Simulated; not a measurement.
SiOs

```yaml
crystal:
  lattice:
    - [2.93779, 0.00000, 0.00000]
    - [0.00000, 2.93779, 0.00000]
    - [0.00000, 0.00000, 2.93779]
  atoms:
    - { symbol: Si, position: [0.50000, 0.50000, 0.50000] }
    - { symbol: Os, position: [0.00000, 0.00000, 0.00000] }
```

Atom numbers follow the list: Si1, Os2.

The cell is the one relaxed in the Materials Project (mp-10015), not relaxed further here; entries there can be hypothetical.

No spin–orbit coupling, which matters for the heavy atoms here.

Levels of theory: DFT, PBEsol, all-electron LAPW, scalar-relativistic; DFT, PBEsol, PAW with the program's default frozen-core files, scalar-relativistic.

For LAPW: a Γ-centred 11×11×11 k mesh, Fermi–Dirac smearing of 0.03 eV, basis error target 0.5 meV/atom, no spin polarisation. PAW takes a cutoff of 420 eV at this cell (files made with PBE, cores remade for this functional). The runs share mesh, smearing and spin set-up. Values come from LAPW unless marked.

| Property | Result |
| --- | --- |
| Löwdin charges (with 0.24 e of the cell spilling out of the atomic basis, so their sizes and signs hang on that basis) | Si1 0.09, Os2 0.15 e |
| Volume per atom | 12.68 Å³ |

Task: Band gap: what does the calculation give?

Result: none: bands cross the Fermi level, a metal.

Task: Predict this quantity. Density of states at the Fermi level (0.2 eV bin).

Result: 0.27 states/eV per cell.

Task: Predict this quantity. Pressure at this cell.

Result: -1.23 GPa.

Task: Predict this quantity. Bader charges (from the PAW run).

Result: Si1 +1.02, Os2 -1.02 e.

Time and hardware: of two timed runs behind this (inputs of 2 atoms), the shorter took 21 s of wall time and the longer 25 s, on one thread of Arm Neoverse V1. Launch command: `dft run input.yaml --threads 1 --pin off --max-ram 2048MiB --backend cpu --events-out ev --progress --plain --runs-dir out`. The hosts were shared with other jobs. The program was a development build.
